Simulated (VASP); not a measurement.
Runs of VASP 6.6.1 on Zr. Symmetry: Im-3m, No. 229, cubic system. Conventional cell: a = 3.620 Å, b = 3.620 Å, c = 3.620 Å, α = 90.00°, β = 90.00°, γ = 90.00°. Zr (site symmetry m-3m) has 8 Zr at 3.14 Å as nearest neighbours. This isn't the form of Zr at room conditions, which is hcp.

```csv
level,k mesh,grid for exact exchange (PRECFOCK),exchange at q = 0,mesh quality,gap on the mesh (eV),pressure (GPa),relaxed volume (Å³/atom)
PBEsol+D3,10 × 10 × 10,-,-,not flagged,none,0.0,(a)
PBE0,5 × 5 × 5,Normal,default,coarse,none,0.0,22.49
PBEsol+rVV10,10 × 10 × 10,-,-,not flagged,none,0.0,21.65
PBEsol+D3(BJ),10 × 10 × 10,-,-,not flagged,none,0.0,20.70
PBEsol+D4,10 × 10 × 10,-,-,not flagged,none,0.0,(b)
PBEsol,10 × 10 × 10,-,-,not flagged,none,0.0,21.75
```

Alike in all rows: task relaxation of cell and atoms; potentials or basis VASP PAW PBE potentials, release 64 (Zr_sv); no spin polarisation; cell relaxed; cutoff (eV) 600; smearing fermi-dirac 0.05 eV.

Q: Fill in the values left out.

A: (a) 20.88; (b) 21.54.

Caveats: some runs use coarse meshes; the PAW data sets were made with another functional, which shifts forces and pressure a little; pairwise dispersion overbinds metals, which lowers pressure and volume (some runs).

A k mesh can miss the band edges, and the runs leave out spin-orbit coupling on Zr.

A gap of «none» marks a metal or a gap under the smearing width.

Time and hardware: 6 timed runs behind this took 1.9 to 21 min of wall time each (median 2.3 min), on one MPI rank of AMD EPYC 9R45 (Zen 5) or Intel Xeon Platinum 8175M (Skylake/Cascade Lake). Of these: PBEsol+D4 cell relaxation, 1.9 min; PBEsol cell relaxation, 2 min; PBEsol+D3(BJ) cell relaxation, 2.6 min; PBE0 cell relaxation, 21 min. This isn't a like-for-like benchmark. The hosts were shared with other jobs, which can slow a run.
